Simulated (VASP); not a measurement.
Here is a VASP 6.6.1 calculation.

Contents of INCAR:

```
SYSTEM = ZrO2
PREC = Accurate
ENCUT = 520
EDIFF = 1E-6
ISMEAR = 0
SIGMA = 0.1
LREAL = .False.
LASPH = .True.
NELM = 120
ALGO = Normal
ISIF = 3
LWAVE = .False.
LCHARG = .False.
GGA = PE
IBRION = 2
NSW = 90
EDIFFG = -0.01
```

KPOINTS

```
Automatic mesh
0
Gamma
  7 7 5
  0 0 0
```

POSCAR

```
ZrO2
1.0
    3.5961000000      0.0000000000      0.0000000000
    0.0000000000      3.5961000000      0.0000000000
    0.0000000000      0.0000000000      5.1770000000
Zr O
2 4
Direct
    0.0000000000      0.0000000000      0.0000000000
    0.5000000000      0.5000000000      0.5000000000
    0.0000000000      0.5000000000      0.2030000000
    0.0000000000      0.5000000000      0.7030000000
    0.5000000000      0.0000000000      0.2970000000
    0.5000000000      0.0000000000      0.7970000000
```

Potentials or basis: VASP PAW PBE potentials, release 64 (Zr_sv, O).

Launch:

```console
$ cat potpaw_PBE.64/Zr_sv/POTCAR potpaw_PBE.64/O/POTCAR > POTCAR
$ mpirun -np 1 vasp_std > vasp.out
```

Q: What does it give for the relaxed volume?

A: 11.54 Å³/atom.

Q: What does it give for the band gap on the k mesh?

A: 4.03 eV, indirect (least direct gap 4.11 eV).

Q: What does it give for the relaxed cell?

A: a = 3.622 Å, b = 3.622 Å, c = 5.279 Å, α = 90.00°, β = 90.00°, γ = 90.00°.

Q: Predict the space group after relaxing (to 0.05 Å).

A: P4_2/nmc (No. 137).

The path:
| step | energy change (eV) | largest force (eV/Å) | pressure (GPa) | volume (Å³) |
| --- | --- | --- | --- | --- |
| 1 | 0.0000 | 0.0249 | 5.65 | 66.95 |
| 2 | 0.0232 | 0.2784 | -7.09 | 70.83 |
| 3 | -0.0278 | 0.1361 | -0.10 | 68.57 |
| 4 | -0.0278 | 0.1339 | -0.02 | 68.53 |
| 5 | -0.0314 | 0.1271 | 0.05 | 68.61 |
| 6 | -0.0372 | 0.0999 | 0.24 | 68.84 |
| 7 | -0.0399 | 0.0787 | 0.07 | 68.97 |
| 8 | -0.0428 | 0.0267 | -0.30 | 69.26 |
| 9 | -0.0429 | 0.0203 | -0.34 | 69.30 |
| 10 | -0.0431 | 0.0046 | 0.20 | 69.19 |
| 11 | -0.0432 | 0.0011 | 0.13 | 69.20 |
| 12 | -0.0433 | 0.0009 | 0.07 | 69.24 |
| 13 | -0.0433 | 0.0022 | 0.04 | 69.26 |

Caveat: an odd mesh through Γ misses points on the zone boundary, where band edges often lie.

Cost: the PBE cell relaxation behind this (6 atoms in its input) took 2.6 min of wall time on one MPI rank of Intel Xeon 6975P-C (Granite Rapids). The host was shared with other jobs, which can slow a run.
